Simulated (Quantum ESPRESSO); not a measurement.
## Mg2Ge under changes of volume

One of the cells (21.621 Å³/atom); the others are scaled copies at fixed shape and fractional positions:

```
Ge Mg
1.0
     0.00000    3.18900    3.18900
     3.18900    0.00000    3.18900
     3.18900    3.18900    0.00000
Ge Mg
1 2
Direct
  0.00000 0.00000 0.00000
  0.75000 0.75000 0.75000
  0.25000 0.25000 0.25000
```

```yaml
Program: Quantum ESPRESSO 7.5
Functional: PBEsol
Potentials_or_basis: GBRV 1.5 PBEsol
Cutoff: 612 eV
Density_cutoff: 4898 eV
k_mesh: 7 × 7 × 7
Occupations: fermi-dirac, width 0.05 eV
Spin: no spin polarisation
```

```tsv
volume (Å³/atom)	energy over the lowest point (meV/atom)	pressure (GPa)	gap on the mesh (eV)
20.324	10.55	3.1	0.17
20.756	3.75	1.7	0.19
21.188	0.33	0.6	0.21
21.621	0.00	-0.5	0.22
22.053	2.43	-1.5	0.24
22.486	?	?	?
22.918	14.53	-3.1	0.27
```

Problem. What does the run at 22.486 Å³/atom give?

Solution. Energy over the lowest point 7.35 meV/atom; pressure -2.4 GPa; gap on the mesh 0.25 eV.

Worked out: A Birch-Murnaghan fit of order 3 (a polynomial in V^(-2/3)) to the other rows has its minimum at 21.45 Å³/atom with B0 = V·E''(V) = 53 GPa and B' = 4.2. It gives 7.36 meV/atom at 22.486 Å³/atom, against the run's 7.35, and -dE/dV = -2.3 GPa, against -2.4. A straight line through the other rows of the gap, of slope 0.821 eV per unit of ln V, gives 0.26 eV, against the run's 0.25.

Energies are extrapolated to zero smearing.

Caveats: an odd mesh through Γ misses points on the zone boundary, where band edges often lie. Spin-orbit coupling on Ge is left out.

Cost: 7 timed runs behind this (PBEsol single point; inputs of 3 atoms) took 16 to 19 s of wall time each (median 18 s), on 2 MPI ranks of Intel Xeon Platinum 8259CL (Skylake/Cascade Lake). Launch command: `OMP_NUM_THREADS=1 mpirun -n 2 pw.x -nk 2 -in pw.in > pw.out`. The hosts were shared with other jobs, which can slow a run.
